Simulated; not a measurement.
# RbCl (Fm-3m): calculation against reference values

From the experimental literature:
- lattice constant a: 6.581 Å (cubic cell edge; a printed reference work on rock salt and fluorite crystal structures)
- ε∞: 2.19 (high-frequency relative permittivity; 80 K; Electronic (optical) permittivity; source notes RbCl data at 80 K deviate from LST relation; a printed reference work on dielectric constants and phonons of alkali halides)
- ε∞: 2.18 (high-frequency dielectric constant; a printed reference work on infrared lattice vibrations and dielectric constants of crystals)
- ε⁰: 4.89 (static dielectric constant; temperature not stated; a printed reference work on infrared lattice vibrations and dielectric constants of crystals)

RbCl (Fm-3m) from a database of computed structures, relaxed with r2SCAN. Space group Fm-3m (No. 225), cubic; a = 6.612 Å in the conventional setting, 36.13 Å³ an atom. Around Rb lie 6 Cl at 3.31 Å; around Cl lie 6 Rb at 3.31 Å. Non-magnetic throughout.

Space group Fm-3m (No. 225). a = 6.612 Å, b = 6.612 Å, c = 6.612 Å, α = 90.00°, β = 90.00°, γ = 90.00°
```json
{"atom": "Rb", "site": "4a", "symmetry": "m-3m", "x": "0.0000", "y": "0.0000", "z": "0.0000"}
{"atom": "Cl", "site": "4b", "symmetry": "m-3m", "x": "0.5000", "y": "0.0000", "z": "0.0000"}
```

Calculated gaps on this cell:
```csv
level,k mesh,gap (eV),edges,least direct gap (eV)
LDA,6×6×6,4.51,Γ,4.51
PBE,6×6×6,4.96,Γ,4.96
PBE+SOC,6×6×6,4.91,Γ,4.91
r2SCAN,6×6×6,5.56,Γ,5.56
HSE06,4×4×4,6.25,Γ,6.25
HSE06+SOC,4×4×4,6.20,Γ,6.20
DDH-PBE0,4×4×4,8.49,Γ,8.49
PBE0,4×4×4,6.99,Γ,6.99
r2SCAN0,4×4×4,7.29,Γ,7.29
LC-ωPBE,4×4×4,11.62,Γ,11.62
```

Set against measured values:
- Lattice constant a, measured 6.581 Å: PBE 6.696 (+1.7 %), r2SCAN 6.612 (+0.5 %), PBEsol 6.544 (-0.6 %), LDA 6.378 (-3.1 %), HSE06 6.659 (+1.2 %).
- ε∞, measured 2.19: r2SCAN gives 2.24 in all directions.
- ε∞, measured 2.19: PBE gives 2.32 in all directions.
- ε∞, measured 2.18: PBEsol gives 2.39 in all directions.
- ε⁰, measured 4.89: PBEsol gives 5.39 in all directions.
The calculated lattice is static; the measured one holds thermal expansion and zero-point motion. Reports marked as nanostructured, strained, doped, implanted or mixed samples, and transport gaps, were set aside.

Only the levels marked +SOC include spin-orbit coupling.

The meshes of the hybrids are coarse, so their gaps aren't converged to the digits shown.

Cost: 19 timed runs behind this took 0.85 to 75 s of wall time each (median 11 s), on 2 threads of AMD EPYC 7R13 (Zen 3), plus one NVIDIA H100 GPU for 9 of the runs. Among them: LDA single point, 0.85 s on 2 threads; r2SCAN single point, 2.5 s on 2 threads; LDA relaxation, 3.5 s on 2 threads; r2SCAN relaxation, 6.5 s on 2 threads; HSE06 single point, 41 s on one NVIDIA H100 GPU, with 2 threads; HSE06 relaxation, 75 s on one NVIDIA H100 GPU, with 2 threads. This isn't a like-for-like benchmark. The hosts were shared, so the times are rough. The program was a development build.
